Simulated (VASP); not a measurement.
Crystal: NiH.

```
Ni H
1.0
     0.00000    1.86099    1.86099
     1.86099    0.00000    1.86099
     1.86099    1.86099    0.00000
Ni H
1 1
Direct
  0.00000 0.00000 0.00000
  0.50000 0.50000 0.50000
```

The cell comes from a database or a generator and needn't be the stable form of this composition.

* Program: VASP 6.6.1
* Task: relaxation of cell and atoms
* Functional: PBE
* Dispersion: D3(BJ)
* Potentials or basis: VASP PAW PBE potentials, release 64 (Ni, H)
* Cutoff: 600 eV
* k mesh: 20 × 20 × 20
* Occupations: gaussian, width 0.1 eV
* Spin: no spin polarisation

At the start: pressure -6.4 GPa; volume 6.45 Å³/atom.

How do energy, volume and symmetry change on relaxing?

Over 3 steps the energy falls by 4.9 meV/atom and the volume is 6.21 Å³/atom (-3.6 %); space group Fm-3m (No. 225, to 0.05 Å).

The path:
```
step  energy change (eV)  largest force (eV/Å)  pressure (GPa)  volume (Å³)
   1              0.0000                0.0000           -6.40        12.89
   2             -0.0099                0.0000            0.23        12.42
   3             -0.0099                0.0000            0.01        12.43
```

Final structure:
```
Ni H
1.0
     0.00000    1.83852    1.83852
     1.83852    0.00000    1.83852
     1.83852    1.83852    0.00000
Ni H
1 1
Direct
  0.00000 0.00000 0.00000
  0.50000 0.50000 0.50000
```

Caveat: pairwise dispersion overbinds metals, which lowers pressure and volume.

The PBE+D3(BJ) cell relaxation behind this (2 atoms in its input) took 47 s of wall time on one MPI rank of AMD EPYC 9R45 (Zen 5). The command was `mpirun -np 1 vasp_std > vasp.out`. The host was shared with other jobs.
